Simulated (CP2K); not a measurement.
Runs of CP2K 2026.2 on GaAs. The structure is cubic, space group F-43m (No. 216). The conventional cell has a = 5.654 Å, b = 5.654 Å, c = 5.654 Å, α = 90.00°, β = 90.00°, γ = 90.00°. As (site symmetry -43m) has 4 Ga at 2.45 Å as nearest neighbours. Ga (site symmetry -43m) has 4 As at 2.45 Å as nearest neighbours. 

```csv
level,potentials or basis,spin,smearing,EPS_DEFAULT,k points reduced by the point group,NGRIDS,points a segment of the path (NPOINTS),bands added on the path,gap on the mesh (eV),pressure (GPa)
PBEsol,"POTENTIAL_UZH As GTH-PBE-q5, Ga GTH-PBE-q13; TZVP-MOLOPT-PBE-GTH basis",off,fermi-dirac 0.0259 eV,1.0E-10,yes,4,6,4,(b),(a)
TB-mBJ,"POTENTIAL_UZH As GTH-PBE-q5, Ga GTH-PBE-q13; TZVP-MOLOPT-PBE-GTH basis",off,fermi-dirac 0.01 eV,1.0E-9,yes,5,10,2,0.62,-
LDA,"GTH_POTENTIALS As GTH-PADE-q5, Ga GTH-PADE-q13; TZVP-MOLOPT-PBE-GTH basis",off,fermi-dirac 0.05 eV,1.0E-10,yes,5,10,4,0.29,-1.7
PBE,"GTH_SOC_POTENTIALS As GTH-PBE-q5, Ga GTH-PBE-q13; TZVP-MOLOPT-PBE-GTH basis","SOC, no magnetisation",fermi-dirac 0.01 eV,1.0E-10,-,5,6,6,-,3.9
PBE,"POTENTIAL_UZH As GTH-PBE-q5, Ga GTH-PBE-q13; TZVP-MOLOPT-PBE-GTH basis",off,fermi-dirac 0.0259 eV,1.0E-9,yes,5,8,2,0.48,(c)
```

Alike in all rows: task band structure; cell as given; k mesh 8 × 8 × 8.

Task: Estimate the missing entries.

Result: (a) 1.7; (b) 0.38; (c) 4.0.

Caveats: the basis of atomic orbitals isn't converged, which shifts pressures, moduli and gaps; the potentials were made for another functional, which shifts forces and pressure (some runs); the run breaks the cell's symmetry a little (some runs); this is a model potential without an energy functional, so only levels have meaning (some runs).

A k mesh can miss the band edges, and rows without SOC leave out spin-orbit coupling on As, Ga.

Wall times with 2 atoms in the input: PBE band structure, 27 s; LDA band structure, 32 s; PBEsol band structure, 33 s; PBE band structure with spin-orbit coupling, 58 s; TB-mBJ band structure, 84 s. They ran on 2 threads of Arm Neoverse V1. Launch command: `OMP_NUM_THREADS=2 cp2k.psmp -i gaas_bands.inp -o gaas_bands.out`. The times give a sense of scale, and aren't a controlled comparison. The hosts were shared with other jobs.
